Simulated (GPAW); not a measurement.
TiRh:

```
Rh Ti
1.0
     2.98800    0.00000    0.00000
     0.00000    2.98800    0.00000
     0.00000    0.00000    3.35000
Rh Ti
1 1
Direct
  0.00000 0.00000 0.00000
  0.50000 0.50000 0.50000
```

| Item | Value |
| --- | --- |
| Program | GPAW 26.7.0 |
| Task | single point |
| Functional | PBEsol |
| Potentials or basis | PAW data sets generated in the run's folder for this functional |
| Cutoff | 600 eV |
| Basis | pw |
| k mesh | 9 × 9 × 8 |
| Occupations | fermi-dirac, width 0.05 eV |
| Spin | no spin polarisation |

On this cell: pressure -5.9 GPa; largest force under 0.003 eV/Å; band gap on the k mesh none (metal or under the smearing width).

The same run follows on a disturbed copy (atoms moved at random, drawn with an rms of 0.05 Å):

```xyz
2
Lattice="2.9880 0.0000 0.0000 0.0000 2.9880 0.0000 0.0000 0.0000 3.3500" Properties=species:S:1:pos:R:3 pbc="T T T"
Rh   -0.0199    0.0004    0.0289
Ti    1.4587    1.4967    1.7051
```

**Question.** What does the disturbed cell give?

**Answer.** The energy (extrapolated to zero smearing) moves by +0.2 meV/atom; pressure -5.9 GPa; largest force 0.058 eV/Å; band gap on the k mesh none (metal or under the smearing width).

Forces in eV/Å, atoms in the order of the input:
```
Rh  -0.057  0.009  0.005
Ti   0.057 -0.009 -0.005
```

Stress tensor (GPa, compression positive):
```
-6.88  0.00  0.00
 0.00 -6.87  0.00
 0.00  0.00 -3.92
```

Of two timed runs behind this (PBEsol single point; inputs of 2 atoms), the shorter needed 46 s of wall time and the longer 2.9 min, on one thread of Arm Neoverse V1. The hosts were shared with other jobs, which can slow a run.
